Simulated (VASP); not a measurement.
NiO2: single point with PBE+U

Crystal: NiO2.

```xyz
6
Lattice="1.3994 2.4238 0.0000 -4.1982 2.4238 0.0000 0.0000 0.0000 4.6183" Properties=species:S:1:pos:R:3 pbc="T T T"
Ni    0.0000    0.0000    2.3091
Ni   -1.3994    2.4238    2.3091
O     0.0000    1.6159    1.3576
O    -2.7988    1.6159    1.3576
O    -2.7988    3.2318    3.2607
O    -1.3994    0.8079    3.2607
```

The cell comes from a database or a generator and needn't be the stable form of this composition.

* Program: VASP 6.6.1
* Task: single point
* Functional: PBE
* Potentials or basis: VASP PAW PBE potentials, release 64 (Ni, O)
* Cutoff: 520 eV
* k mesh: 7 × 4 × 5
* Occupations: fermi-dirac, width 0.1 eV
* Spin: collinear spin, ferromagnetic start
* Starting moments: [2.5, 2.5, 0.0, 0.0, 0.0, 0.0] μB
* Hubbard terms: Ni d U = 6 eV

```yaml
Pressure: -4.5 GPa
Largest_force: 0.387 eV/Å
Band_gap_on_the_k_mesh: 1.28 eV
Net_moment: 0.00 μB per cell
Valence_electrons_inside_the_program's_atomic_spheres: Ni 9.63; O 4.91
```

Forces on the atoms (eV/Å):
```
Ni   0.000  0.000  0.000
Ni   0.000  0.000  0.000
O    0.000  0.000  0.387
O    0.000  0.000  0.387
O    0.000  0.000 -0.387
O    0.000  0.000 -0.387
```

Stress tensor (GPa, compression positive):
```
-5.71 -0.01  0.00
-0.01 -5.72  0.00
 0.00  0.00 -2.16
```

Levels at points of the mesh, in eV from the valence-band top:
Spin up:
```tsv
k point	band 20	band 21	band 22	band 23	band 24	band 25
(0.00, 0.00, 0.00)	-0.52	-0.52	-0.20	1.87	2.49	2.52
(0.00, 0.50, 0.00)	-0.94	-0.19	-0.19	1.58	1.58	2.42
```
Spin down:
| k point | band 20 | band 21 | band 22 | band 23 | band 24 | band 25 |
| --- | --- | --- | --- | --- | --- | --- |
| (0.00, 0.00, 0.00) | -0.52 | -0.52 | -0.20 | 1.87 | 2.50 | 2.52 |
| (0.00, 0.50, 0.00) | -0.94 | -0.19 | -0.19 | 1.58 | 1.58 | 2.42 |

Eigenvalues of the final occupation matrices:
| site | spin | trace | eigenvalues |
| --- | --- | --- | --- |
| site 1 d | 1 | 4.20 | 0.61 0.61 0.99 1.00 1.00 |
| site 1 d | 2 | 4.20 | 0.61 0.61 0.99 1.00 1.00 |
| site 2 d | 1 | 4.20 | 0.61 0.61 0.99 1.00 1.00 |
| site 2 d | 2 | 4.20 | 0.61 0.61 0.99 1.00 1.00 |

It took 8.2 min on 1 thread of Intel(R) Xeon(R) Platinum 8488C (Sapphire Rapids), with other jobs on the host, peak memory 0.31 GiB.

Caveat: the starting moments collapsed, and a magnetic state may lie lower; an odd mesh through Γ misses points on the zone boundary, where band edges often lie. The state reached can hang on the start; a lower one may exist.
